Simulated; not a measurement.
LaAgSO squeezed and stretched

A database entry relaxed whole under r2SCAN (P4/nmm):

```
La Ag S O
1.0
     4.06727    0.00000    0.00000
     0.00000    4.06727    0.00000
     0.00000    0.00000    9.10871
La Ag S O
2 2 2 2
Direct
  0.50000 0.00000 0.13526
  0.00000 0.50000 0.86474
  0.00000 0.00000 0.50000
  0.50000 0.50000 0.50000
  0.50000 0.00000 0.69214
  0.00000 0.50000 0.30786
  0.00000 0.00000 0.00000
  0.50000 0.50000 0.00000
```

The cell was scaled uniformly, its shape held, and the atoms relaxed at each volume with plane-wave PAW DFT (r2SCAN, 500 eV, 8×8×4 Γ-centred mesh, fermi-dirac occupations of width 0.020 eV; no spin, no spin-orbit coupling). One row is withheld.

| volume (Å³/atom) | energy over the lowest (meV/atom) | pressure (GPa) | gap over mesh and path (eV) |
| --- | --- | --- | --- |
| 17.705 | 19.4 | 5.84 | 1.904 |
| 18.082 | 8.3 | 3.67 | 1.861 |
| 18.459 | 2.0 | 1.74 | 1.818 |
| 18.835 | 0.0 | 0.01 | 1.774 |
| 19.212 | ? | ? | ? |
| 19.589 | 7.1 | -2.93 | 1.687 |
| 19.965 | 15.5 | -4.16 | 1.643 |

**Question.** Fit the pressures of the other rows to the third-order Birch-Murnaghan form.

**Answer.** With f = [(V₀/V)^(2/3) − 1]/2 and P = 3B₀f(1 + 2f)^(5/2)[1 + 3(B₀′ − 4)f/2], least squares gives V₀ = 18.84 Å³ an atom, B₀ = 81.7 GPa and B₀′ = 4.6; the rows miss the fit by less than 0.01 GPa. The slope of the energies differs from these pressures by less than 0.05 GPa.

**Question.** How does the gap move with volume?

**Answer.** A parabola in ln(V/V₀) through the other rows has the slope dE_g/d ln V = -2.2 eV at V₀, so by B₀ the gap moves by +27 meV a GPa at this fixed shape: it widens under pressure.

**Question.** What does the withheld row hold?

**Answer.** The fit gives -1.54 GPa at 19.212 Å³; the run gave -1.54 GPa and 1.8 meV an atom. Its gap is 1.731 eV, against 1.731 eV from the parabola.

Caveats: the shape of the cell was held, so B₀ is an upper bound where the axes differ in stiffness; 0 K, fixed nuclei; the symmetry was kept, and this need not be the phase that is stable at 0 K; one mesh for all volumes; r2SCAN gaps lie as a rule under measured ones; the slope of the gap can be off by tens of per cent, more where shallow d levels or spin-orbit coupling act on the edges; pressure is positive in compression.

Cost: 8 timed runs behind this (inputs of 8 atoms) needed 22 to 41 s of wall time each (median 34 s), on 2 threads of AMD EPYC 9R45 (Zen 5). Launch command: `dft run input.yaml --threads 2 --pin off --max-ram 5632MiB --backend cpu --events-out ev --progress --plain --runs-dir out`. The hosts were shared, and the program was a development build.
